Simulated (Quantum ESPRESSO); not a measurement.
Runs of Quantum ESPRESSO 7.5 on TiMo. The cell holds a slab with vacuum, 6 atoms: a = 2.848 Å, b = 2.848 Å, c = 25.627 Å, α = 90.00°, β = 90.00°, γ = 111.95°. 

```csv
level,form of the LDA correlation,gap on the mesh (eV),largest force (eV/Å),work function (eV)
AM05,-,none,0.93,4.76
WC,-,none,(a),4.87
PBEsol,-,none,(c),4.88
PW91,-,none,0.76,4.80
LDA,PZ81,none,1.17,5.07
RPBE,-,none,0.76,(b)
revPBE,-,none,0.76,4.63
```

Alike in all rows: task work function; potentials or basis SG15 PBE 1.2; no spin polarisation; cell as given; k mesh 6 × 6 × 1; cutoff (eV) 952; smearing fermi-dirac 0.05 eV; the mesh is coarse, so values aren't converged.

Question: Estimate the missing entries.

Answer: (a) 0.92; (b) 4.61; (c) 0.94.

Caveats: all runs use coarse meshes; the potentials were made for another functional, which shifts forces and pressure.

A k mesh can miss the band edges, and the runs leave out spin-orbit coupling on Mo.

A gap of «none» marks a metal or a gap under the smearing width.

Runs at the PBE level aren't shown here.

Cost: 7 timed runs behind this needed 4.6 to 5.1 min of wall time each (median 4.8 min), on 2 MPI ranks of Arm Neoverse V2. The hosts were shared with other jobs.
